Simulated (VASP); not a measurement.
Al2Ru under changes of volume

One of the cells (13.980 Å³/atom); the others are scaled copies at fixed shape and fractional positions:

```
Ru Al
1.0
    -1.57076    1.57076    4.24977
     1.57076   -1.57076    4.24977
     1.57076    1.57076   -4.24977
Ru Al
1 2
Direct
  0.00000 0.00000 0.00000
  0.34080 0.34080 0.00000
  0.65920 0.65920 0.00000
```

The cell comes from a database or a generator and needn't be the stable form of this composition.

```yaml
Program: VASP 6.6.1
Functional: PBE
Potentials_or_basis: VASP PAW PBE potentials, release 64 (Ru_pv, Al)
Cutoff: 520 eV
k_mesh: 12 × 12 × 12
Occupations: fermi-dirac, width 0.05 eV
Spin: no spin polarisation
```

```csv
volume (Å³/atom),energy over the lowest point (meV/atom),pressure (GPa),largest force (eV/Å)
12.884,56.43,17.3,0.278
13.158,31.12,12.3,0.198
13.432,13.79,7.9,0.124
13.980,0.00,0.4,0.008
14.255,?,?,?
14.529,9.55,-5.8,0.121
```

Question: What does the run at 14.255 Å³/atom give?

Answer: Energy over the lowest point 2.16 meV/atom; pressure -2.9 GPa; largest force 0.067 eV/Å.

Worked out: A Birch-Murnaghan fit of order 3 (a polynomial in V^(-2/3)) to the other rows has its minimum at 14.01 Å³/atom with B0 = V·E''(V) = 172 GPa and B' = 4.4 at fixed shape and positions, which overstates the stiffness. It gives 2.16 meV/atom at 14.255 Å³/atom, against the run's 2.16, and -dE/dV = -2.8 GPa, against -2.9.

Energies are extrapolated to zero smearing.

Run times: 6 timed runs behind this (PBE equation of state; inputs of 3 atoms) took 3.4 to 4.6 min of wall time each (median 3.9 min), on one MPI rank of Intel Xeon Platinum 8375C (Ice Lake). Launch command: `mpirun -np 1 vasp_std > vasp.out`. The hosts were shared with other jobs.
